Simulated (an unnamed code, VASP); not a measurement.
**Two plane-wave programs on MgO2**

INCAR

```
PREC = Accurate ; ENCUT = 520
EDIFF = 1E-8 ; ISMEAR = 0
SIGMA = 0.01 ; LREAL = F
LASPH = T ; NELM = 80
ALGO = Normal ; ISIF = 2
LWAVE = F ; LCHARG = F
GGA = PE ; LEFG = T
NBANDS = 40
```

KPOINTS

```
Automatic mesh
0
Gamma
  6 6 6
```

Contents of POSCAR:

```
MgO2
1.0
    4.8954281272      0.0000000000      0.0000000000
    0.0000000000      4.8954281272      0.0000000000
    0.0000000000      0.0000000000      4.8954281272
Mg O
4 8
Direct
    0.0000000000      0.5000000000      0.5000000000
    0.5000000000      0.5000000000      0.0000000000
    0.5000000000      0.0000000000      0.5000000000
    0.0000000000      0.0000000000      0.0000000000
    0.4114959624      0.0885040376      0.9114959624
    0.0885040376      0.9114959624      0.4114959624
    0.9114959624      0.4114959624      0.0885040376
    0.5885040376      0.5885040376      0.5885040376
    0.4114959624      0.4114959624      0.4114959624
    0.0885040376      0.5885040376      0.9114959624
    0.9114959624      0.0885040376      0.5885040376
    0.5885040376      0.9114959624      0.0885040376
```

Input for the unnamed code:

```yaml
crystal:
  lattice:
    - [4.8954281272, 0.0, 0.0]
    - [0.0, 4.8954281272, 0.0]
    - [0.0, 0.0, 4.8954281272]
  atoms:
    - { symbol: Mg, position: [0.0, 0.5, 0.5] }
    - { symbol: Mg, position: [0.5, 0.5, 0.0] }
    - { symbol: Mg, position: [0.5, 0.0, 0.5] }
    - { symbol: Mg, position: [0.0, 0.0, 0.0] }
    - { symbol: O, position: [0.4114959624, 0.0885040376, 0.9114959624] }
    - { symbol: O, position: [0.0885040376, 0.9114959624, 0.4114959624] }
    - { symbol: O, position: [0.9114959624, 0.4114959624, 0.0885040376] }
    - { symbol: O, position: [0.5885040376, 0.5885040376, 0.5885040376] }
    - { symbol: O, position: [0.4114959624, 0.4114959624, 0.4114959624] }
    - { symbol: O, position: [0.0885040376, 0.5885040376, 0.9114959624] }
    - { symbol: O, position: [0.9114959624, 0.0885040376, 0.5885040376] }
    - { symbol: O, position: [0.5885040376, 0.9114959624, 0.0885040376] }
basis:
  ecutwfc: 420
kpoints:
  mp_grid: { grid: [6, 6, 6] }
hamiltonian:
  xc: pbe
scf:
  occupations: { method: fixed }
output:
  forces: true
  stress: true
  eigenvalues: true
  efg: {}
checkpoint:
  read: start.run
  write: ck
  compress: false
  write_wavefunctions: false
  write_every: 100000
```

Alike in both runs: task electric field gradients; functional PBE; k mesh 6 × 6 × 6; no spin polarisation.

|  | VASP | unnamed code |
| --- | --- | --- |
| version | VASP 6.6.1 | unnamed code |
| potentials or method | VASP PAW PBE potentials, release 64 (Mg, O) | scalar-relativistic, plane waves, PAW |
| plane-wave cutoff (eV) | 520 | 420 |
| occupations | gaussian, width 0.01 eV | fixed |
| valence electrons in the cell | 56 | 88 |

|  | VASP | unnamed code | unnamed code less VASP |
| --- | --- | --- | --- |
| gap on the k mesh at the Fermi level (eV) | 3.84 | 3.87 | +0.029 |
| least direct gap on the mesh (eV) | 3.95 | 3.98 | +0.028 |
| pressure (GPa) | -0.3 | 0.0 | +0.30 |
| rms of the force components (eV/Å) | 0.077 | 0.000 | -0.0769 |
| Vzz of the field gradient on the site that differs most (V/Å²) | 299.6 | 292.6 | -7.00 |

Atom by atom the forces differ by 0.077 eV/Å (rms over components). The two sets of potentials don't hold the same shells in valence.

A k mesh can miss the band edges.

Run times:

- unnamed code: 2 s of wall time on 4 threads of an Arm Neoverse V1, started by `dft run input.yaml --threads 4 --pin off --max-ram 10240MiB --backend cpu --events-out ev --progress --plain --runs-dir out`.

Each time is that of a single run on a shared host, so it is rough. A run may also have computed things that aren't shown. The unnamed code was a development build. These times show the scale of the cost.
